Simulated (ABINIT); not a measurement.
Wanted: the native input for an ABINIT 10.8.3 (patched build) run.

```yaml
Task: single point
Functional: PBEsol
Potentials_or_basis: JTH PAW PBE v2.0
Cutoff: 435 eV
k_mesh: 8 × 8 × 8
Occupations: fermi-dirac, width 0.05 eV
Spin: no spin polarisation
Fine-grid_cutoff: 870.764 eV
```

TePt:

```
Pt Te
1.0
     1.98157    1.14406    6.66103
    -1.98157    1.14406    6.66103
     0.00000   -2.28812    6.66103
Pt Te
2 2
Cartesian
  -0.0211 0.0222 2.5663
  -0.0538 0.0106 17.4149
  0.0135 -0.0003 8.0384
  -0.0035 -0.0112 11.9243
```

The cell isn't the ideal one: atoms moved at random, drawn with an rms of 0.05 Å.

The input as run:

run.abi

```
# Pseudopotentials
pp_dirpath "./"
pseudos "Pt.GGA_PBE-JTH.xml, Te.GGA_PBE-JTH.xml"

# Structure
acell 3*1.0
rprim
     3.7446172764     2.1619557926    12.5875289819
    -3.7446172764     2.1619557926    12.5875289819
     0.0000000000    -4.3239115851    12.5875289819
ntypat 2
znucl 78 52
natom 4
typat 1 1 2 2
xred
     0.1263410000     0.1369850000     0.1219410000
     0.8594590000     0.8866000000     0.8683810000
     0.4056150000     0.3988250000     0.4023400000
     0.5942080000     0.5959580000     0.5999930000
chkprim 0
chksymtnons 0
tolsym 1.0e-6

# Plane-wave basis
ecut 16.0
pawecutdg 32.0
pawxcdev 0

# k points
kptopt 1
ngkpt 8 8 8
nshiftk 1
shiftk 0.0 0.0 0.0

# Exchange and correlation
ixc -116133

# Bands and occupations
nband 20
occopt 3
tsmear 0.00183747

# SCF cycle
nstep 100
tolvrs 1.0e-9

# Output
iomode 3
prtwf 0
prtden 0
prteig 0
prtebands 0
```

Potentials or basis: JTH PAW PBE v2.0.

Launch:

```bash
$ abinit run.abi > log 2>&1
```

It gave:

```json
{"Pressure": "2.6 GPa", "Largest force": "1.195 eV/Å", "Band gap on the k mesh": "none (metal or under the smearing width)"}
```

Caveat: the PAW data sets were made with another functional, which shifts forces and pressure a little; the atomic spheres overlap.

Wall time 19 min on 1 thread of Arm Neoverse V2 (shared host), peak memory 0.52 GiB.
